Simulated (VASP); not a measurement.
A run of VASP 6.6.1 is set up as follows.

INCAR

```
AGGAC    = 0.0          
ALGO     = Normal         # electronic algorithm
EDIFF    = 1E-6           # SCF threshold, eV
EDIFFG   = -0.02          # ionic threshold
ENCUT    = 600            # plane-wave cutoff, eV
GGA      = MK             # functional
IBRION   = 2              # ionic algorithm
ISIF     = 3              # what is computed and relaxed
ISMEAR   = -1             # smearing method
LASPH    = T              # aspherical terms in the spheres
LCHARG   = F              # write CHGCAR
LREAL    = F              # projectors in reciprocal space
LUSE_VDW = T            
LWAVE    = F              # write WAVECAR
NELM     = 60             # most SCF steps
NSW      = 40             # ionic steps
PARAM1   = 0.1234       
PARAM2   = 1.0          
PREC     = Accurate       # precision mode
SIGMA    = 0.05           # smearing width, eV
```

The input KPOINTS:

```
k-points
0
Gamma
  8 8 8
```

The input POSCAR:

```
LuAs
1.0
    0.0000000000      2.8381907470      2.8381907470
    2.8381907470      0.0000000000      2.8381907470
    2.8381907470      2.8381907470      0.0000000000
Lu As
1 1
Direct
    0.5000000000      0.5000000000      0.5000000000
    0.0000000000      0.0000000000      0.0000000000
```

Potentials or basis: VASP PAW PBE potentials, release 64 (Lu, As).

Launch:

```console
$ cat potpaw_PBE.64/Lu/POTCAR potpaw_PBE.64/As/POTCAR > POTCAR
$ mpirun -np 1 vasp_std > vasp.out
```

Question: What does it give for the relaxed cell?

Answer: a = 4.001 Å, b = 4.001 Å, c = 4.001 Å, α = 60.00°, β = 60.00°, γ = 60.00°.

Question: Predict the band gap on the k mesh.

Answer: None (metal or under the smearing width).

Question: What does it give for the space group after relaxing (to 0.05 Å)?

Answer: Fm-3m (No. 225).

Question: Estimate the relaxed volume.

Answer: 22.64 Å³/atom.

Step by step:
| step | energy change (eV) | largest force (eV/Å) | pressure (GPa) | volume (Å³) |
| --- | --- | --- | --- | --- |
| 1 | 0.0000 | 0.0000 | -0.74 | 45.73 |
| 2 | -0.0007 | 0.0000 | 0.43 | 45.03 |
| 3 | -0.0011 | 0.0000 | 0.07 | 45.28 |

Caveat: the PAW data sets were made with another functional, which shifts forces and pressure a little. Spin-orbit coupling is left out, which matters for the levels of Lu.

The optB86b-vdW cell relaxation behind this (2 atoms in its input) needed 1.9 min on one MPI rank of AMD EPYC 9R45 (Zen 5). The host was shared with other jobs.
